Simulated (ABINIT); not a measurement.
A run of ABINIT 10.8.3 (patched build) is set up as follows.

run.abi

```
# Datasets: ground state, then fixed potential
ndtset 2

# Pseudopotentials
pp_dirpath "./"
pseudos "As.hgh, Ga.hgh"

# Structure
acell 3*1.0
rprim
     7.5467921916     0.0000000000     0.0000000000
    -3.7733960958     6.5357137549     0.0000000000
     0.0000000000     0.0000000000    12.4459425960
ntypat 2
znucl 33 31
natom 4
typat 1 1 2 2
xcart
     3.7733960962     2.1785712514    10.8779517194
    -0.0000000004     4.3571425035     4.6549804214
     3.7733960962     2.1785712514     6.2227734075
    -0.0000000004     4.3571425035    12.4457447055

# Plane-wave basis
ecut 489.804952 eV

# Exchange and correlation
ixc 7

# Bands and occupations
occopt 3
tsmear 0.05 eV

# SCF cycle
nstep 100

# Output
iomode 3
prtwf 0
prteig 0
prtebands 0
enunit 1
prtden1 1

# Dataset 1
kptopt1 1
ngkpt1 8 8 4
nshiftk1 1
shiftk1 0.0 0.0 0.0
nband1 12
tolvrs1 1.0e-10

# Dataset 2: bands along G-M-K-G-A-L-H-A
iscf2 -2
getden2 1
nband2 16
nbdbuf2 2
tolwfr2 1.0e-12
kptopt2 -7
ndivsm2 8
prteig2 1
prtvol2 -3
kptbounds2
     0.0000000000     0.0000000000     0.0000000000
     0.5000000000     0.0000000000     0.0000000000
     0.3333333333     0.3333333333     0.0000000000
     0.0000000000     0.0000000000     0.0000000000
     0.0000000000     0.0000000000     0.5000000000
     0.5000000000     0.0000000000     0.5000000000
     0.3333333333     0.3333333333     0.5000000000
     0.0000000000     0.0000000000     0.5000000000
```

Potentials or basis: HGH LDA.

The run is started by

```console
$ abinit run.abi > log 2>&1
```

Problem. Estimate the pressure.

Solution. -5.1 GPa.

Problem. What does it give for the band gap along the path?

Solution. 0.42 eV, direct.

Problem. What does it give for the band gap on the k mesh?

Solution. 0.42 eV, direct.

Problem. What does it give for the largest force?

Solution. 0.018 eV/Å.

Levels at the corners of the path, in eV from the valence-band top:
```
point  band 4  band 5  band 6  band 7  band 8  band 9  band 10  band 11  band 12  band 13
    Γ   -1.23   -1.23   -0.19    0.00    0.00    0.42     0.68     3.53     3.53     3.90
    M   -5.85   -4.07   -2.67   -2.40   -1.20    1.30     2.30     3.77     4.59     5.56
    K   -6.29   -4.49   -3.03   -3.03   -2.80    2.20     4.78     4.78     6.31     6.31
    Γ   -1.23   -1.23   -0.19    0.00    0.00    0.42     0.68     3.53     3.53     3.90
    A   -4.29   -0.70   -0.70   -0.70   -0.70    1.43     1.43     4.34     4.34     4.34
    L   -6.72   -2.18   -2.18   -2.06   -2.06    1.25     1.25     2.93     2.93     6.86
    H   -6.72   -3.82   -3.82   -1.71   -1.71    2.04     2.04     4.72     4.72     6.28
    A   -4.29   -0.70   -0.70   -0.70   -0.70    1.43     1.43     4.34     4.34     4.34
```

Caveat: HGH potentials are hard and often keep d shells in the core, so these values are rough.

The LDA band structure behind this (4 atoms in its input) needed 51 s on one thread of Arm Neoverse V2. The host was shared with other jobs.
